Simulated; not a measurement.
H₄NF: do the settings matter for the field gradients?

Cell: a COD entry whose atoms were relaxed with PBE, the cell held.

```cif
data_H4NF
_symmetry_space_group_name_H-M 'P6_3mc'
_symmetry_Int_Tables_number 186
_cell_length_a 4.4360
_cell_length_b 4.4360
_cell_length_c 7.1580
_cell_angle_alpha 90.000
_cell_angle_beta 90.000
_cell_angle_gamma 120.000
loop_
_atom_site_label
_atom_site_type_symbol
_atom_site_symmetry_multiplicity
_atom_site_Wyckoff_symbol
_atom_site_fract_x
_atom_site_fract_y
_atom_site_fract_z
H1 H 2 b 0.3333 0.6667 0.2273
H3 H 6 c 0.4623 0.5377 0.4231
N N 2 b 0.3333 0.6667 0.3743
F F 2 b 0.3333 0.6667 0.9976
```

One atom of each set is listed.

Reference run. All values are calculated (DFT, PBE, plane waves and PAW, scalar-relativistic, 420 eV cutoff, Γ-centred 5×5×3 k-points, Fermi–Dirac smearing 0.02 eV), not measured.

**Question.** The input is changed as follows: `basis.ecutwfc`: not typed → 700 eV. What happens to V_zz (10²¹ V/m²) and η?

**Answer.** 

```csv
site,V_zz reference,η reference,V_zz changed,η changed
H1,2.26,0.00,2.22,0.00
H3,2.31,0.00,2.27,0.00
N,-0.061,0.00,-0.061,0.00
F,-0.023,0.00,-0.025,0.00
```

The largest change of V_zz is on H3, from 2.31 to 2.27. In per cent, |V_zz| changes by -2 on H (all sites that start above 0.5). New warnings: xc potential rough in thin density.

On the reference run: The lattice is static: at room temperature ammonium may turn and average the couplings of its hydrogen.

Timing: of two timed runs behind this (inputs of 12 atoms), the shorter took 6.7 s of wall time and the longer 8.2 s, on one thread of Intel Xeon Platinum 8488C (Sapphire Rapids). Launch command: `dft run input.yaml --threads 1 --pin off --max-ram 2560MiB --backend cpu --events-out ev --progress --plain --runs-dir out`. The hosts were shared, so the times are rough. The program was a development build.
